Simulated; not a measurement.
## Ni3Ge: the effect of fixed moment

The system is Ni3Ge.

```xyz
4
Lattice="3.5303 0.0000 0.0000 0.0000 3.5303 0.0000 0.0000 0.0000 3.5303" Properties=species:S:1:pos:R:3 pbc="T T T"
Ge    0.0000    0.0000    0.0000
Ni    1.7652    1.7652    0.0000
Ni    0.0000    1.7652    1.7652
Ni    1.7652    0.0000    1.7652
```

The cell comes from a database or a generator and needn't be the stable form of this composition.

Alike in all runs:

```yaml
Program: an electronic-structure code
Task: single point
Functional: PBEsol
Potentials_or_basis: built-in PAW
Cutoff: "420 eV (not typed: the program's choice for these potentials)"
k_mesh: 6 × 6 × 6
Occupations: fermi-dirac, width 0.05 eV
```

```csv
fixed moment,spin,starting moments,energy over the lowest run (meV/atom),pressure (GPa)
0,"collinear spin, program default start",-,0.0,-0.9
0.8,"collinear spin, ferromagnetic start","[0.0, 0.2666666667, 0.2666666667, 0.2666666667] μB",29.2,-0.2
1.5,"collinear spin, ferromagnetic start","[0.0, 0.5, 0.5, 0.5] μB",74.4,1.4
2.2,"collinear spin, ferromagnetic start","[0.0, 0.7333333333, 0.7333333333, 0.7333333333] μB",161.4,3.7
3,"collinear spin, ferromagnetic start","[0.0, 1.0, 1.0, 1.0] μB",304.6,7.6
3.8,"collinear spin, ferromagnetic start","[0.0, 1.2666666667, 1.2666666667, 1.2666666667] μB",?,?
4.5,"collinear spin, ferromagnetic start","[0.0, 1.5, 1.5, 1.5] μB",784.6,18.0
6,"collinear spin, ferromagnetic start","[0.0, 2.0, 2.0, 2.0] μB",1624.7,32.2
```

Q: What does the run with fixed moment 3.8 give?

A: Energy over the lowest run 520.2 meV/atom; pressure 12.3 GPa.

Worked out: A parabola through the other rows of the energy over the lowest run, of slope 350 meV/atom per unit of fixed moment there, gives 560.1 meV/atom, against the run's 520.2. A parabola through the other rows of the pressure, of slope 6.95 GPa per unit of fixed moment there, gives 12.6 GPa, against the run's 12.3.

Caveats: the total moment is fixed, so each spin has its own Fermi level; the PAW data sets come from PBE, with cores solved anew for the run's functional, which leaves a small shift of forces and pressure; the thresholds are loose for stress; the pressure on the cell as given is tens of GPa (some runs).

Time and hardware: 8 timed runs behind this (PBEsol single point; inputs of 4 atoms) needed 1.3 to 3.8 s of wall time each (median 2.5 s), on 2 threads of Arm Neoverse V2. Launch command: `dft run input.yaml --threads 2 --pin off --max-ram 5632MiB --backend cpu --events-out ev --progress --plain --runs-dir out`. The hosts were shared with other jobs. The program was a development build.
